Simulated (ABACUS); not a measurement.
# MgBr2: single point with PBE

MgBr2:

```
Br Mg
1.0
     3.81000    0.00000    0.00000
    -1.90500    3.29956    0.00000
     0.00000    0.00000    6.26000
Br Mg
2 1
Direct
  0.66667 0.33333 0.75000
  0.33333 0.66667 0.25000
  0.00000 0.00000 0.00000
```

- Program: ABACUS 3.10.1
- Task: single point
- Functional: PBE
- Potentials or basis: PseudoDojo NC SR 0.4.1 PBE standard
- Cutoff: 1143 eV
- Density cutoff: 4572 eV
- Basis: plane waves
- k mesh: 8 × 8 × 5
- Occupations: fermi-dirac, width 0.05 eV
- Spin: no spin polarisation

| Item | Value |
| --- | --- |
| Pressure | 0.8 GPa |
| Largest force | 0.341 eV/Å |
| Band gap on the k mesh | 4.26 eV, direct |

Forces in eV/Å, atoms in the order of the input:
```
Br   0.000  0.000  0.341
Br   0.000  0.000 -0.341
Mg   0.000  0.000  0.000
```

Stress tensor (GPa, compression positive):
```
1.16 0.00 0.00
0.00 1.16 0.00
0.00 0.00 0.07
```

Levels at points of the mesh, in eV from the valence-band top:
| k point | band 8 | band 9 | band 10 | band 11 | band 12 | band 13 | band 14 | band 15 |
| --- | --- | --- | --- | --- | --- | --- | --- | --- |
| (0.00, 0.00, 0.00) | -0.44 | -0.44 | -0.05 | -0.05 | 0.00 | 4.26 | 6.03 | 9.03 |
| (0.50, 0.50, 0.00) | -2.68 | -1.82 | -1.25 | -0.89 | -0.44 | 5.42 | 6.61 | 6.89 |

Run time: 25 s on 4 MPI ranks on Intel(R) Xeon(R) Platinum 8259CL CPU @ 2.50GHz (Skylake/Cascade Lake), with other jobs on the host, peak memory 0.52 GiB a rank.

Caveat: an odd mesh through Γ misses points on the zone boundary, where band edges often lie; the cell's inner coordinates are idealised or old, which leaves forces on the atoms; this functional lacks dispersion, which binds the layers, so the pressure and a relaxed spacing across them are unreliable.
